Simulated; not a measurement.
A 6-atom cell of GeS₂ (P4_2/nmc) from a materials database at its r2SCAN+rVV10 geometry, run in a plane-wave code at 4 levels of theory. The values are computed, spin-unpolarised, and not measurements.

The LDA input:
```yaml
crystal:
  lattice:
    - [3.4779755647, 0.0, 0.0]
    - [0.0, 3.4779755647, 0.0]
    - [0.0, 0.0, 10.9847181058]
  atoms:
    - { symbol: Ge, position: [0.0, 0.0, 0.5] }
    - { symbol: Ge, position: [0.5, 0.5, 0.0] }
    - { symbol: S, position: [0.0, 0.5, 0.8719154682] }
    - { symbol: S, position: [0.0, 0.5, 0.3719154682] }
    - { symbol: S, position: [0.5, 0.0, 0.6280845318] }
    - { symbol: S, position: [0.5, 0.0, 0.1280845318] }
kpoints:
  mp_grid: { grid: [8, 8, 2] }
  band_path:
    path:
      - [0.0, 0.0, 0.0]
      - [0.0, 0.5, 0.0]
      - [0.5, 0.5, 0.0]
      - [0.0, 0.0, 0.5]
      - [0.0, 0.5, 0.5]
      - [0.5, 0.5, 0.5]
      - [0.0, 0.411458, 0.0]
    npoints: 1
hamiltonian:
  xc: lda
scf:
  occupations: { method: fixed }
  n_extra_bands: 5
output:
  forces: true
  stress: true
  eigenvalues: true
  write_density: true
  write_potential: true
  elf: true
  volumetric_format: npy
```

Main results, then, where recorded, the levels near the gap in eV from the Fermi energy (columns number the bands from 0), one row a point of the path (Γ, X, M, Z, R, A, Γ–X (0.82)):
```
Crystal: 6 atoms, lattice volume = 132.875 Å³
Symmetry: 16 space group operations
Space group: P42/nmc (ITA 137)
```
```
Basis set: ecut = 420 eV, 2561 PW (Γ)
Bands: 31, of which v1, the nominal top of the filled ones, is band 26 counted from 1 (25 counted from 0)
k-points: 30 of 128
Free energy (F): -11911.188503 eV
Fermi energy:    5.452069 eV
--- Forces (eV/Å), atoms counted from 1 ---
  atom   1  Ge      0.00000      0.00000      0.00000
  atom   2  Ge      0.00000      0.00000      0.00000
  atom   3  S       0.00000      0.00000    -0.04042
  atom   4  S       0.00000      0.00000    -0.04042
  atom   5  S       0.00000      0.00000      0.04042
  atom   6  S       0.00000      0.00000      0.04042
--- Stress (GPa, compression-positive) ---
       -1.727871       0.000000       0.000000
        0.000000      -1.727871       0.000000
        0.000000       0.000000      -1.012289
  P = ⅓ Tr σ = -1.4893 GPa (-14.893 kbar)
```
```tsv
band_22	band_23	band_24	band_25	band_26	band_27	band_28
-0.677	-0.677	-0.215	-0.215	0.902	1.629	1.987
-1.708	-1.708	-0.028	-0.028	1.488	1.488	4.261
-3.082	-3.082	-1.871	-1.871	1.785	1.785	2.372
-0.593	-0.593	-0.303	-0.303	1.587	1.587	1.807
-2.120	-2.120	-0.028	-0.028	1.678	1.678	4.302
-3.033	-3.033	-1.952	-1.952	1.922	1.922	3.020
-1.799	-1.617	-0.135	0.006	1.499	1.613	4.065
```

The LDA gap is indirect, 0.90 eV (Γ–X (0.82 of the way from Γ) to Γ), below the direct gap of 1.12 eV at Γ.

r2SCAN. Against the first input these blocks differ (the band path and keys that only write files left aside):
```yaml
hamiltonian:
  xc: r2scan
```

```
Basis set: ecut = 500 eV, 3361 PW (Γ)
Bands: 31, of which v1, the nominal top of the filled ones, is band 26 counted from 1 (25 counted from 0)
k-points: 30 of 128
Free energy (F): -12231.224211 eV
Fermi energy:    5.385895 eV
--- Forces (eV/Å), atoms counted from 1 ---
  atom   1  Ge      0.00000      0.00000      0.00000
  atom   2  Ge      0.00000      0.00000      0.00000
  atom   3  S       0.00000      0.00000      0.04624
  atom   4  S       0.00000      0.00000      0.04624
  atom   5  S       0.00000      0.00000    -0.04624
  atom   6  S       0.00000      0.00000    -0.04624
--- Stress (GPa, compression-positive) ---
        0.761376       0.000000       0.000000
        0.000000       0.761376       0.000000
        0.000000       0.000000       0.793193
  P = ⅓ Tr σ = 0.7720 GPa (7.720 kbar)
```
```tsv
band_22	band_23	band_24	band_25	band_26	band_27	band_28
-0.672	-0.672	-0.212	-0.212	1.536	2.171	2.528
-1.706	-1.706	-0.029	-0.029	2.060	2.060	4.875
-3.090	-3.090	-1.873	-1.873	2.306	2.306	2.923
-0.590	-0.590	-0.296	-0.296	2.147	2.147	2.347
-2.082	-2.082	-0.029	-0.029	2.227	2.227	4.927
-3.047	-3.047	-1.941	-1.941	2.430	2.430	3.566
-1.792	-1.609	-0.135	0.006	2.087	2.165	4.668
```

The r2SCAN gap is indirect, 1.53 eV (Γ–X (0.82 of the way from Γ) to Γ), below the direct gap of 1.75 eV at Γ. With the atoms held, the mean pressure is +0.77 GPa (compression positive).

Q: Another run on the same cell gave
```
Basis set: ecut = 420 eV, 2561 PW (Γ)
Bands: 31, of which v1, the nominal top of the filled ones, is band 26 counted from 1 (25 counted from 0)
k-points: 12 of 32
hybrid outer 1: dexx = +2.177e-2 eV, tail = 7.50e-5 eV
hybrid outer 2: dexx = +1.059e-6 eV, tail = 3.59e-8 eV, Δε = 1.52e-3 eV, ΔF = 5.97e-4 eV/Å
Free energy (F): -12203.686001 eV
Fermi energy:    4.900186 eV
--- Forces (eV/Å), atoms counted from 1 ---
  atom   1  Ge      0.00000      0.00000      0.00000
  atom   2  Ge      0.00000      0.00000      0.00000
  atom   3  S       0.00000      0.00000      0.18541
  atom   4  S       0.00000      0.00000      0.18541
  atom   5  S       0.00000      0.00000    -0.18541
  atom   6  S       0.00000      0.00000    -0.18541
--- Stress (GPa, compression-positive) ---
        1.117293       0.000000       0.000000
        0.000000       1.117293       0.000000
        0.000000       0.000000       0.546972
  P = ⅓ Tr σ = 0.9272 GPa (9.272 kbar)
```
```tsv
band_22	band_23	band_24	band_25	band_26	band_27	band_28
-0.624	-0.624	-0.136	-0.136	2.317	2.911	3.301
-1.654	-1.654	0.000	0.000	2.877	2.877	5.688
-3.213	-3.213	-1.938	-1.938	3.162	3.162	3.637
-0.536	-0.536	-0.224	-0.224	2.942	2.942	3.108
-2.056	-2.056	0.000	0.000	3.056	3.056	5.730
-3.194	-3.194	-2.005	-2.005	3.297	3.297	4.306
-1.749	-1.553	-0.104	0.043	2.904	2.989	5.473
```
Which level of theory gave it?

A: It is HSE06, judged by the exchange loop and the size of the gap (a near hybrid could fit too), on 4×4×2; the blocks that differ from the first input, but for the band path:
```yaml
kpoints:
  mp_grid: { grid: [4, 4, 2] }
hamiltonian:
  xc: hse06
```
HSE06 gives an indirect gap of 2.27 eV, from Γ–X (0.82 of the way from Γ) to Γ; the least direct gap is 2.45 eV at Γ. With the atoms held, the mean pressure is +0.9 GPa (compression positive). (The program warns that its thresholds are loose for a hybrid's stress.)

DDH-PBE0. Against the first input these blocks differ (the band path and keys that only write files left aside):
```yaml
crystal:
  # lattice and atoms as above
  host: atoms
kpoints:
  mp_grid: { grid: [4, 4, 2] }
hamiltonian:
  xc:
    exchange: pbe
    correlation: pbe
    exx: { coeff: inverse_dielectric }
```

```
ε∞ on k-mesh 4×4×2 of a primitive cell: xx 6.4890, yy 6.4890, zz 5.2857; 3/Tr ε∞, of that cell with its empty space = 0.16426030714088122
Basis set: ecut = 420 eV, 2561 PW (Γ)
Bands: 31, of which v1, the nominal top of the filled ones, is band 26 counted from 1 (25 counted from 0)
k-points: 12 of 32
hybrid outer 1: dexx = +9.053e-3 eV, tail = 2.17e-5 eV
hybrid outer 2: dexx = +3.162e-7 eV, tail = 7.28e-9 eV, Δε = 1.57e-3 eV, ΔF = 4.15e-4 eV/Å
Free energy (F): -12202.788995 eV
Fermi energy:    4.902413 eV
--- Forces (eV/Å), atoms counted from 1 ---
  atom   1  Ge      0.00000      0.00000      0.00000
  atom   2  Ge      0.00000      0.00000      0.00000
  atom   3  S       0.00000      0.00000      0.04946
  atom   4  S       0.00000      0.00000      0.04946
  atom   5  S       0.00000      0.00000    -0.04946
  atom   6  S       0.00000      0.00000    -0.04946
--- Stress (GPa, compression-positive) ---
        1.793481       0.000000       0.000000
        0.000000       1.793481       0.000000
        0.000000       0.000000       1.432255
  P = ⅓ Tr σ = 1.6731 GPa (16.731 kbar)
```
```tsv
band_22	band_23	band_24	band_25	band_26	band_27	band_28
-0.629	-0.629	-0.149	-0.149	2.375	3.025	3.407
-1.649	-1.649	0.000	0.000	2.944	2.944	5.758
-3.176	-3.176	-1.899	-1.899	3.237	3.237	3.761
-0.541	-0.541	-0.237	-0.237	3.018	3.018	3.212
-2.052	-2.052	0.000	0.000	3.123	3.123	5.802
-3.128	-3.128	-1.969	-1.969	3.370	3.370	4.421
-1.746	-1.549	-0.104	0.041	2.966	3.059	5.547
```

The DDH-PBE0 gap is indirect, 2.33 eV (Γ–X (0.82 of the way from Γ) to Γ), below the direct gap of 2.52 eV at Γ. The mean pressure at these positions is +1.7 GPa, compression counted positive. (The program warns that its thresholds are loose for a hybrid's stress.)

Small level splittings and stresses of the hybrids carry the error of their coarser meshes.

Totals of different functionals can't be compared.

The runs are scalar-relativistic, without spin-orbit coupling.

Timing: 8 timed runs behind this (inputs of 6 atoms) took 2.9 to 89 s of wall time each (median 22 s), on 4 threads of Arm Neoverse V1. Among them: LDA single point, 2.9 s; PBE band structure, 4.3 s; r2SCAN single point, 6.6 s; r2SCAN+rVV10 relaxation, 36 s; HSE06 single point, 48 s. Launch command: `dft run input.yaml --threads 4 --pin off --max-ram 5529MiB --backend cpu --events-out ev --progress --plain --runs-dir out`. Each time covers all that its run computed. The machines were shared with other jobs. The program was a development build.
